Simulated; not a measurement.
## Te2Pd: frozen-core PAW against all-electron methods

```xyz
3
Lattice="4.0280 0.0000 0.0000 -2.0140 3.4884 0.0000 0.0000 0.0000 5.1180" Properties=species:S:1:pos:R:3 pbc="T T T"
Te    0.0000    2.3256    1.2795
Te    2.0140    1.1628    3.8385
Pd    0.0000    0.0000    0.0000
```

Atoms are numbered in the order listed.

Conventional cell: a = 4.028 Å, b = 4.028 Å, c = 5.118 Å, α = 90.00°, β = 90.00°, γ = 120.00°. Te (atom 1) is surrounded by 3 Pd at 2.65 Å. Pd (atom 3) is surrounded by 6 Te at 2.65 Å.

The cell comes from COD entry 1539191, which wasn't checked; take it as a given geometry. It is an old determination, and later ones may differ.

Spin polarisation is left out, and whether a magnetic state lies lower isn't shown here.

Spin–orbit coupling is left out, though it moves levels of the heavy atoms by tenths of an eV or more.

Methods: DFT, PBE, PAW with the program's default frozen-core files, scalar-relativistic; DFT, PBE, all-electron PAW with datasets made for the crystal, scalar-relativistic; DFT, PBE, all-electron LAPW, scalar-relativistic.

For PAW: a Γ-centred 12×12×8 k mesh, Fermi–Dirac smearing of 0.03 eV, cutoff 420 eV, no spin polarisation. The crystal-made all-electron datasets (AE datasets) take a cutoff of 240 eV at this cell. LAPW targets a basis error of 0.5 meV/atom. The runs share mesh, smearing and spin set-up. Plane-wave (PAW) pressures include the program's estimate of the Pulay term.

Stress and pressure are positive in compression.

Levels count from the Fermi level.

| quantity | PAW | AE datasets | LAPW |
| --- | --- | --- | --- |
| pressure (GPa) | 7.49 | 7.50 | 7.50 |
| stress xx (GPa) | 8.02 | 8.03 | 8.03 |
| stress zz (GPa) | 6.44 | 6.44 | 6.44 |
| force on Te1, z (eV/Å) | 1.020 | 1.020 | 1.020 |
| highest filled level at L (eV) | -0.402 | -0.402 | -0.402 |
| lowest empty level at L (eV) | 0.368 | 0.367 | 0.367 |
| highest filled level at K (eV) | -0.386 | -0.386 | -0.386 |
| highest filled level at A (eV) | -0.883 | -0.883 | -0.883 |
| lowest empty level at A (eV) | 1.844 | 1.843 | 1.843 |

Time and hardware: 3 timed runs behind this (inputs of 3 atoms) took 47 s to 2.6 min of wall time each, on one thread of Intel Xeon Platinum 8375C (Ice Lake). Launch command: `dft run input.yaml --threads 1 --pin off --max-ram 3072MiB --backend cpu --events-out ev --progress --plain --runs-dir out`. The hosts were shared, and the program was a development build.
